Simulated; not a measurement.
**Bi2Pd (001): surface energy and levels**

Aim: for Bi2Pd, compute energy, relaxation and work function or band edges of the (001) face.

Program: an electronic-structure code. Level of theory: DFT PBE+D3(BJ), scalar-relativistic, plane waves, PAW. These are calculated values, not measurements.

1 further run of the same task is left out (set aside as unsound or not needed).

## Step 1: The starting structure

The structure is tetragonal, space group I4/mmm (No. 139). The conventional cell has a = 3.367 Å, b = 3.367 Å, c = 12.713 Å, α = 90.00°, β = 90.00°, γ = 90.00°. Bi (site symmetry 4mm) has 4 Pd at 2.97 Å and 4 Bi at 3.37 Å as nearest neighbours. Pd (site symmetry 4/mmm) has 8 Bi at 2.97 Å and 4 Pd at 3.37 Å as nearest neighbours.

As a file:

```
CELL_PARAMETERS angstrom
-1.68333 1.68333 6.35669
1.68333 -1.68333 6.35669
1.68333 1.68333 -6.35669
ATOMIC_POSITIONS crystal
Bi 0.36055 0.36055 0.00000
Bi 0.63945 0.63945 0.00000
Pd 0.00000 0.00000 0.00000
```

This cell was relaxed beforehand with the same method: volume 24.02 Å³/atom, gap on the mesh none (metal).

## Step 2: Bulk reference on the slab's mesh

input.yaml reads:

```yaml
crystal:
  lattice:
    - [3.3666695334, 0.0, 0.0]
    - [0.0, 3.3666695334, 0.0]
    - [1.6833347667, -1.6833347667, 6.3566873015]
  atoms:
    - { symbol: Bi, position: [0.6394516022, 0.3605483978, 0.7210967956] }
    - { symbol: Bi, position: [0.3605483978, 0.6394516022, 0.2789032044] }
    - { symbol: Pd, position: [0.0, 0.0, 0.0] }
basis:
  ecutwfc: 420
kpoints:
  mp_grid: { grid: [10, 10, 6] }
hamiltonian:
  xc: pbe
  dispersion: d3bj
scf:
  occupations: { method: gaussian, width: 0.1 }
output:
  forces: true
  stress: true
  eigenvalues: true
```

Command:

```sh
$ dft run input.yaml --threads 2 --pin off --max-ram 5632MiB --backend cpu --events-out ev --progress --plain --runs-dir out
```

What it wrote, shortened:

```text
[...]
SCF converged after 7 iterations
Free energy (F): -31768.240429 eV
[...]
E sigma→0 (E₀):  -31768.236471 eV
Entropy (-TS):   -0.007916 eV (-2.639 meV/atom)
Fermi energy:    14.797957 eV
[...]
--- Forces (eV/Å), atoms counted from 1 ---
  atom   1  Bi     0.00160347    -0.00160347     0.01339966
  atom   2  Bi    -0.00160347     0.00160347    -0.01339966
  atom   3  Pd    -0.00000000     0.00000000     0.00000000
[...]
--- Stress (GPa, compression-positive) ---
        0.196316       0.018500      -0.018928
        0.018500       0.196316       0.018928
       -0.018928       0.018928      -0.121772
  P = ⅓ Tr σ = 0.0903 GPa (0.903 kbar)
--- Band table (eV; the first three rows and the last of 172) ---
[...]
```

Wall time 17 s (2 threads of Arm Neoverse V2, shared host); peak memory 0.52 GiB.

## Step 3: Changing settings: ecutwfc 400 eV

Edit input.yaml of step 2 so:

```diff
@@ -10,3 +10,3 @@
 basis:
-  ecutwfc: 420
+  ecutwfc: "400 eV"
 kpoints:
@@ -20,3 +20,3 @@
   forces: true
+  eigenvalues: true
   stress: true
-  eigenvalues: true
```

Command:

```sh
$ dft run input.yaml --threads 2 --pin off --max-ram 5632MiB --backend cpu --events-out ev --progress --plain --runs-dir out
```

What it wrote, shortened:

```text
Warning: basis.ecutwfc = 400 eV is below the records' recommended 420 eV, and the density's cutoff is lower with it unless basis.ecutrho_ratio is high enough to keep the records' density cutoff: compare with a run at a higher cutoff
Warning: crystal.symmetry: narrowed to the stabiliser of the k-point mesh — unitary ops 16 → 4; excluded 12 operations that carry a point of the 10×10×6 mesh (shift [0, 0, 0]) off the mesh (the run samples exactly the mesh kpoints.mp_grid names, as under crystal.symmetry.detect: false, [...]
Warning: RAYON_NUM_THREADS=2 ignored (pool sized by the plan → 2); use --threads N
[...]
Pseudopotentials: kind: paw
Pseudopotential: Bi, paw, valence charge 15, recommended cutoff 420 eV (normal), Bi.paw
Pseudopotential: Pd, paw, valence charge 18, recommended cutoff 420 eV (normal), Pd.paw
Functional definition: PBE
[...]
Crystal: 3 atoms, lattice volume = 72.050 Å³
Basis set: ecut = 400 eV, 1321 PW (Γ), exchange–correlation on 48×48×90 points (8 copies of the dense FFT grid, shifted against one another)
Bands: 29, of which v1, the nominal top of the filled ones, is band 24 counted from 1 (23 counted from 0)
Symmetry: 4 space group operations
k-points: 172 of 600
[...]
SCF iter   1: F=—  HF=-31768.237919 eV  |F-HF|=—  |Δ(HF+E_count)|=         —  Δρ=1.86e-3  dr2=4.39e-3  ethr=1.77e-3  ⟨swp⟩=6.2  Hψ=19910  notcnv=0
[...]
SCF iter   7: F=-31768.239110 eV  HF=-31768.239110 eV  |F-HF|=4.92e-8  |Δ(HF+E_count)|=   2.29e-8  Δρ=6.06e-6  dr2=6.43e-8  ethr=2.08e-10  ⟨swp⟩=8.1  Hψ=23740  notcnv=0
[...]
SCF converged after 7 iterations
Free energy (F): -31768.239110 eV
[...]
E sigma→0 (E₀):  -31768.235152 eV
Entropy (-TS):   -0.007916 eV (-2.639 meV/atom)
Fermi energy:    14.798015 eV
[...]
--- Forces (eV/Å), atoms counted from 1 ---
  atom   1  Bi     0.00160222    -0.00160222     0.01307003
  atom   2  Bi    -0.00160222     0.00160222    -0.01307003
  atom   3  Pd    -0.00000000     0.00000000     0.00000000
[...]
--- Stress (GPa, compression-positive) ---
        0.201779       0.018547      -0.018926
        0.018547       0.201779       0.018926
       -0.018926       0.018926      -0.115722
  P = ⅓ Tr σ = 0.0959 GPa (0.959 kbar)
--- Band table (eV; the first three rows and the last of 172) ---
[...]
```

Wall time 14 s (2 threads of Arm Neoverse V2, shared host); peak memory 0.51 GiB.

```
    run     ending  energy change  pressure (GPa)  gap (eV)  force (eV/Å)  cycles  time
 step 2  converged              0             0.1      0.00          0.01       7  17 s
variant  converged  +0.4 meV/atom             0.1      0.00          0.01       7  14 s
```

Changing the cutoff leaves the energy as it was (+0.4 meV/atom).

The bulk reference has the slab's in-plane cell, mesh and smearing. Its energy with the smearing taken to zero: -10589.4122 eV/atom.

## Step 4: Cutting the (001) slab

Miller indices refer to the conventional cell of the relaxed bulk, I4/mmm (No. 139): a = 3.367 Å, b = 3.367 Å, c = 12.713 Å, α = 90.00°, β = 90.00°, γ = 90.00°.

Cut from the relaxed bulk: a (001) slab, 9.9 Å thick as cut, with 15 Å of vacuum; its outer planes are Bi (top) and Bi (bottom).

The slab as cut. Layers, bottom to top:

```
plane  atoms per cell  height over the lowest (Å)
    1              Bi                        0.00
    2              Pd                        1.77
    3              Bi                        3.55
    4              Bi                        6.36
    5              Pd                        8.13
    6              Bi                        9.90
```

## Step 5: The slab as cut, atoms at the bulk's places

The cell repeats along c, and a dipole correction in the vacuum removes the field between the copies.

input.yaml reads:

```yaml
crystal:
  lattice:
    - [3.3666695334, 0.0, 0.0]
    - [0.0, 3.3666695334, 0.0]
    - [0.0, 0.0, 24.9024882169]
  atoms:
    - { symbol: Bi, position: [0.0, 0.0, 0.3011747234] }
    - { symbol: Pd, position: [0.5, 0.5, 0.3723684307] }
    - { symbol: Bi, position: [0.0, 0.0, 0.443562138] }
    - { symbol: Bi, position: [0.5, 0.5, 0.556437862] }
    - { symbol: Pd, position: [0.0, 0.0, 0.6276315693] }
    - { symbol: Bi, position: [0.5, 0.5, 0.6988252766] }
basis:
  ecutwfc: 420
kpoints:
  mp_grid: { grid: [10, 10, 1] }
hamiltonian:
  xc: pbe
  dispersion: d3bj
scf:
  occupations: { method: gaussian, width: 0.1 }
output:
  forces: true
  eigenvalues: true
efield:
  axis: 3
  dipole_correction: true
  ramp_width: 0.04
```

Command:

```sh
$ dft run input.yaml --threads 2 --pin off --max-ram 5632MiB --backend cpu --events-out ev --progress --plain --runs-dir out
```

What it wrote, shortened:

```text
Warning: RAYON_NUM_THREADS=2 ignored (pool sized by the plan → 2); use --threads N
[...]
[... 4 set-up lines as earlier in the session ...]
[...]
Crystal: 6 atoms, lattice volume = 282.256 Å³
Basis set: ecut = 420 eV, 5547 PW (Γ), exchange–correlation on 48×48×360 points (8 copies of the dense FFT grid, shifted against one another)
Bands: 58, of which v1, the nominal top of the filled ones, is band 48 counted from 1 (47 counted from 0)
Symmetry: 8 space group operations
k-points: 21 of 100
[...]
SCF iter   1: F=—  HF=-63535.691813 eV  |F-HF|=—  |Δ(HF+E_count)|=         —  Δρ=1.84e-3  dr2=5.67e-2  ethr=1.77e-3  p=0.000 e·Å  D=2.61e-14 V/Å  ΔV_dip=-0.00 eV  dr2_dipole=3.36e-8  V_vac-E_F(+/−)=3.74/3.74 eV  ⟨swp⟩=11.4  Hψ=5878  notcnv=0
[...]
SCF converged after 7 iterations
Free energy (F): -63535.687658 eV
[...]
E sigma→0 (E₀):  -63535.676196 eV
Entropy (-TS):   -0.022924 eV (-3.821 meV/atom)
Fermi energy:    5.767566 eV
Dipole field:    D = -0.000001 V/Å  (p = -0.000002 e·Å, saw-weighted, corrected)
Work function:   Φ+ = 3.6889 eV   Φ− = 3.6889 eV
Levels:          The Fermi level and band energies are counted from a zero that moves with the ramp; work functions are not
[...]
--- Forces (eV/Å), atoms counted from 1 ---
  atom   1  Bi    -0.00000000     0.00000000     0.03856189
  atom   2  Pd     0.00000000     0.00000000    -0.00261469
  atom   3  Bi     0.00000000     0.00000000     0.01422372
  atom   4  Bi    -0.00000000     0.00000000    -0.01422376
  atom   5  Pd     0.00000000     0.00000000     0.00261353
  atom   6  Bi     0.00000000     0.00000000    -0.03856204
[...]
--- Band table (eV; the first three rows and the last of 21) ---
[...]
```

It took 13 s on 2 threads of Arm Neoverse V2, shared host; peak memory 0.61 GiB.

Read from this run: work function 3.69 eV.

## Step 6: Changing settings: ecutwfc 600 eV, n_extra_bands 8

Edit input.yaml of step 5 so:

```diff
@@ -13,3 +13,3 @@
 basis:
-  ecutwfc: 420
+  ecutwfc: "600 eV"
 kpoints:
@@ -21,2 +21,3 @@
   occupations: { method: gaussian, width: 0.1 }
+  n_extra_bands: 8
 output:
```

Command:

```sh
$ dft run input.yaml --threads 2 --pin off --max-ram 5632MiB --backend cpu --events-out ev --progress --plain --runs-dir out
```

What it wrote, shortened:

```text
Warning: RAYON_NUM_THREADS=2 ignored (pool sized by the plan → 2); use --threads N
scf.n_extra_bands = 8 over 48 filled bands (N_el = 96.0): the run solves 56 bands
[...]
[... 4 set-up lines as earlier in the session ...]
[...]
Crystal: 6 atoms, lattice volume = 282.256 Å³
Basis set: ecut = 600 eV, 9435 PW (Γ), exchange–correlation on 54×54×400 points (8 copies of the dense FFT grid, shifted against one another)
Bands: 56, of which v1, the nominal top of the filled ones, is band 48 counted from 1 (47 counted from 0)
[... 1 set-up line as earlier in the session ...]
k-points: 21 of 100
[...]
SCF converged after 7 iterations
Free energy (F): -63535.698982 eV
[...]
E sigma→0 (E₀):  -63535.687522 eV
Entropy (-TS):   -0.022921 eV (-3.820 meV/atom)
Fermi energy:    5.767411 eV
Dipole field:    D = 0.000042 V/Å  (p = 0.000065 e·Å, saw-weighted, corrected)
Work function:   Φ+ = 3.6888 eV   Φ− = 3.6898 eV
Levels:          The Fermi level and band energies are counted from a zero that moves with the ramp; work functions are not
[...]
--- Forces (eV/Å), atoms counted from 1 ---
  atom   1  Bi    -0.00000000     0.00000000     0.03889829
  atom   2  Pd     0.00000000     0.00000000    -0.00258168
  atom   3  Bi     0.00000000     0.00000000     0.01383990
  atom   4  Bi    -0.00000000     0.00000000    -0.01383955
  atom   5  Pd     0.00000000     0.00000000     0.00258262
  atom   6  Bi    -0.00000000     0.00000000    -0.03890285
[...]
--- Band table (eV; the first three rows and the last of 21) ---
[...]
```

Wall time 30 s (2 threads of Arm Neoverse V2, shared host); peak memory 0.83 GiB.

```
    run     ending  energy change  gap (eV)  force (eV/Å)  cycles  time
 step 5  converged              0      0.00          0.04       7  13 s
variant  converged  -1.9 meV/atom      0.00          0.04       7  30 s
```

Changing the cutoff and band count moves the energy by -1.9 meV/atom. More plane waves (600 against 420 eV) lower the energy, so the reference carries about that much basis error. Cost: 30 s against 13 s.

[end of part 1 of 2]
